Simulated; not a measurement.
The calculation used DFT PBE, scalar-relativistic, plane waves, PAW. Settings: cutoff 420 eV, Γ-centred meshes no coarser than 0.19 Å⁻¹ for metals and 0.3 Å⁻¹ for insulators (2π included), Gaussian smearing.

All energies are static (0 K, no zero-point motion). The comparison covers the computed candidates alone. For metals, differences of a few meV/atom aren't resolved. None of the runs of these structures that had spin kept a moment. The lowest one's last run had no spin. The elements' standard states are another matter: Ni is magnetic there.

4 distinct structures were compared, and only named types are asked about.

Task: Which is lower for ZnNi, the zinc blende or the caesium chloride structure, and by how much?

Result: The caesium chloride structure, by 1069 meV/atom. It takes 12.1 Å³/atom against 19.3.

Task: Which is lower for ZnNi, the caesium chloride or the CuAu (L1_0) structure, and by how much?

Result: The CuAu (L1_0) structure, by 15 meV/atom. It takes 12.1 Å³/atom against 12.1.

Task: Which is lower for ZnNi, the CuAu (L1_0) or the zinc blende structure, and by how much?

Result: The CuAu (L1_0) structure, by 1084 meV/atom. It takes 12.1 Å³/atom against 19.3.

Time and hardware: 10 of the runs behind this took 10 s to 1.8 min of wall time each (median 44 s), on 1 to 2 threads of various AMD EPYC, Arm Neoverse and Intel Xeon processors (where recorded). Some hosts were shared, so the times are rough. The program was a development build.
